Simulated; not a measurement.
**LuN: stiffness from strained cells**

How stiff is the crystal, and how unevenly? Runs: reference run (LAPW); ions clamped (LAPW); at 10 GPa (LAPW). Companion runs by PAW are cited.

Method: DFT PBEsol, all-electron LAPW, scalar-relativistic unless said.

1 further run of the same task is left out (set aside as unsound or not needed).

**1. The starting structure**

Symmetry: Fm-3m, No. 225, cubic system. Conventional cell: a = 4.702 Å, b = 4.702 Å, c = 4.702 Å, α = 90.00°, β = 90.00°, γ = 90.00°. Around Lu (site symmetry m-3m) lie 6 N at 2.35 Å. Around N (site symmetry m-3m) lie 6 Lu at 2.35 Å.

Coordinates:

```cif
data_structure
_symmetry_space_group_name_H-M 'Fm-3m'
_symmetry_Int_Tables_number 225
_cell_length_a 4.7016
_cell_length_b 4.7016
_cell_length_c 4.7016
_cell_angle_alpha 90.000
_cell_angle_beta 90.000
_cell_angle_gamma 90.000
_cell_volume 103.93
loop_
_atom_site_label
_atom_site_type_symbol
_atom_site_symmetry_multiplicity
_atom_site_Wyckoff_symbol
_atom_site_fract_x
_atom_site_fract_y
_atom_site_fract_z
_atom_site_occupancy
Lu1 Lu 4 a 0.00000 0.00000 0.00000 1
N1 N 4 b 0.50000 0.00000 0.00000 1
```

Cartesian axes are those of the input's lattice vectors. The structure goes back to a database entry.

**2. Reference run, LAPW**

input.yaml

```yaml
crystal:
  lattice:
    - [0.0, 2.35079285258, 2.35079285258]
    - [2.35079285258, 0.0, 2.35079285258]
    - [2.35079285258, 2.35079285258, 0.0]
  atoms:
    - { symbol: Lu, position: [0.0, 0.0, 0.0] }
    - { symbol: "N", position: [0.5, 0.5, 0.5] }
kpoints:
  mp_grid: { grid: [18, 18, 18] }
scf:
  occupations: { method: fermi_dirac, width: 0.1 }
hamiltonian:
  xc: pbesol
  pseudopotentials: { kind: all_electron, lapw: { basis_error: 0.001 } }
elastic:
  mode: relaxed_ion
  stencil: two_point
  amplitude: 0.003
```

Run with:

```
dft run input.yaml --threads 1 --pin off --max-ram 2560MiB --backend cpu --events-out ev --progress --plain --runs-dir out
```

**3. Ions clamped, LAPW**

input.yaml, as its differences from that of step 2:

```diff
@@ -16,3 +16,3 @@
 elastic:
-  mode: relaxed_ion
+  mode: clamped_ion
   stencil: two_point
```

**4. At 10 GPa, LAPW**

input.yaml, as its differences from that of step 3:

```diff
@@ -2,5 +2,5 @@
   lattice:
-    - [0.0, 2.35079285258, 2.35079285258]
-    - [2.35079285258, 0.0, 2.35079285258]
-    - [2.35079285258, 2.35079285258, 0.0]
+    - [0.0, 2.31251541581, 2.31251541581]
+    - [2.31251541581, 0.0, 2.31251541581]
+    - [2.31251541581, 2.31251541581, 0.0]
   atoms:
@@ -16,3 +16,3 @@
 elastic:
-  mode: clamped_ion
+  mode: relaxed_ion
   stencil: two_point
```

(Steps that only read results are left out.)

Q: Predict the outcome of this session. Wanted: C11; C12; C44; bulk, shear and Young's modulus; Debye temperature from sound speeds; universal anisotropy index.

**Answer**, as computed:

| quantity | value |
| --- | --- |
| C11 (LAPW) | 397 GPa |
| C12 (LAPW) | 77 GPa |
| C44 (LAPW) | 148 GPa |
| bulk, shear and Young's modulus | 183, 153, 359 GPa |
| Debye temperature from sound speeds | 496 K |
| universal anisotropy index | 0.01 |

What this shows: All eigenvalues are positive, so the crystal is mechanically stable; by LAPW K = 183 and G = 153 GPa, K/G = 1.20, on the brittle side of Pugh's rough line at 1.75, which was drawn for metals. Young's modulus runs from 350 to 372 GPa with direction. PAW's constants lie within 1.4 GPa of LAPW's. Clamping the ions changes no constant by more than 1 GPa. At 10 GPa K rises to 223 GPa. Cautions: responses of metals move with mesh and smearing.

Cost: 6 timed runs behind this (PBEsol elastic-constant; inputs of 2 atoms) took 67 s to 8.2 min of wall time each (median 4.5 min), on one thread of Intel Xeon Platinum 8488C (Sapphire Rapids). The hosts were shared, and the program was a development build.
